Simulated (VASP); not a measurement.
## HfPbO3 under changes of volume

One of the cells (14.638 Å³/atom); the others are scaled copies at fixed shape and fractional positions:

```
Pb Hf O
1.0
     4.18300    0.00000    0.00000
     0.00000    4.18300    0.00000
     0.00000    0.00000    4.18300
Pb Hf O
1 1 3
Direct
  0.00000 0.00000 0.00000
  0.50000 0.50000 0.50000
  0.50000 0.50000 0.00000
  0.50000 0.00000 0.50000
  0.00000 0.50000 0.50000
```

The cell comes from a database or a generator and needn't be the stable form of this composition.

```yaml
Program: VASP 6.6.1
Functional: PBEsol
Potentials_or_basis: VASP PAW PBE potentials, release 64 (Pb_d, Hf_pv, O)
Cutoff: 520 eV
k_mesh: 7 × 7 × 7
Occupations: fermi-dirac, width 0.05 eV
Spin: no spin polarisation
```

```tsv
volume (Å³/atom)	energy over the lowest point (meV/atom)	pressure (GPa)	gap on the mesh (eV)
13.490	5.84	5.1	2.82
13.777	0.00	1.0	2.75
14.064	?	?	?
14.638	21.36	-8.8	2.54
14.925	39.21	-11.4	2.47
15.212	61.50	-13.8	2.41
```

Q: What does the run at 14.064 Å³/atom give?

A: Energy over the lowest point 1.13 meV/atom; pressure -2.6 GPa; gap on the mesh 2.68 eV.

Worked out: A Birch-Murnaghan fit of order 3 (a polynomial in V^(-2/3)) to the other rows has its minimum at 13.87 Å³/atom with B0 = V·E''(V) = 181 GPa and B' = 4.5. It gives 1.12 meV/atom at 14.064 Å³/atom, against the run's 1.13, and -dE/dV = -2.4 GPa, against -2.6. A straight line through the other rows of the gap, of slope -3.44 eV per unit of ln V, gives 2.68 eV, against the run's 2.68.

Energies are extrapolated to zero smearing.

Caveats: the PAW data sets were made with another functional, which shifts forces and pressure a little; spin-orbit coupling is left out, which as a rule narrows the gap of such compounds by several tenths of an eV; an odd mesh through Γ misses points on the zone boundary, where band edges often lie.

Time and hardware: 6 timed runs behind this (PBEsol equation of state; inputs of 5 atoms) took 17 to 20 s of wall time each (median 18 s), on 2 MPI ranks of Intel Xeon Platinum 8259CL (Skylake/Cascade Lake). Launch command: `mpirun -np 2 vasp_std > vasp.out`. The hosts were shared with other jobs.
